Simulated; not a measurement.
## Ta₂Se

Method: PBE, scalar-relativistic; collinear spin; PAW, 420 eV, Γ-centred 8×8×4 mesh, 0.05 eV Gaussian smearing; PAW files: the program's generated set soft_2.

```yaml
crystal:
  lattice:
    - [3.39197, 0.00000, 0.00000]
    - [0.00000, 3.39197, 0.00000]
    - [0.00000, 0.00000, 10.53632]
  atoms:
    - { symbol: Ta, position: [0.50000, 0.00000, 0.77294] }
    - { symbol: Ta, position: [0.00000, 0.50000, 0.22706] }
    - { symbol: Ta, position: [0.50000, 0.00000, 0.07206] }
    - { symbol: Ta, position: [0.00000, 0.50000, 0.92794] }
    - { symbol: Se, position: [0.50000, 0.00000, 0.34454] }
    - { symbol: Se, position: [0.00000, 0.50000, 0.65546] }
```

The chain of runs began from a cell as deposited in COD, expanded in volume. The relaxation kept the space group but changed the cell's proportions, one axis by 4 % at equal volume, so the results may not describe the measured structure. The database's entry of this formula in the relaxed cell's space group, P4/nmm, has axes of 3.375 × 3.375 × 9.832 Å and 18.66 Å³/atom (1989), the relaxed one 3.392 × 3.392 × 10.536 Å and 20.20.

Magnetic state: non-magnetic, site spin moments none.

The cell above was scaled in volume, and shape and atoms were relaxed at each volume within its symmetry. Energies are counted from the cell above.

```tsv
V (Å³/atom)	ΔE (meV/atom)	P (GPa)
19.09	4.8	1.84
19.40	2.1	1.08
19.80	0.4	0.38
20.20	0.0	0.00
20.61	0.2	-0.14
21.01	0.6	-0.20
21.62	1.4	-0.20
22.22	2.1	-0.16
```

Question: Can a bulk modulus be trusted from these points?

Answer: No. The energies are smooth (scatter 0.13 meV/atom), but the pressures don't fall steadily as the cell grows, and the fit's B0′ of 26.8 is out of the usual range: the curve is too flat or too lopsided over this range, as for soft or weakly bound crystals, and a third-order form can't fix it.

No spin–orbit coupling, a notable omission for heavy elements. The structure is built of weakly bound layers, and this functional has no dispersion term, so their spacing and all that hangs on it (volume, the soft elastic constants, low modes, dielectric constants) are poorly given. The run is a metal.

Run times: 8 of the runs behind this (inputs of 6 atoms) took 51 to 70 s of wall time each (median 54 s), on 4 threads of Arm Neoverse V2. Launch command: `dft run input.yaml --threads 4 --pin off --max-ram 7168MiB --backend cpu --events-out ev --progress --plain --runs-dir out`. The hosts were shared with other jobs. The program was a development build.
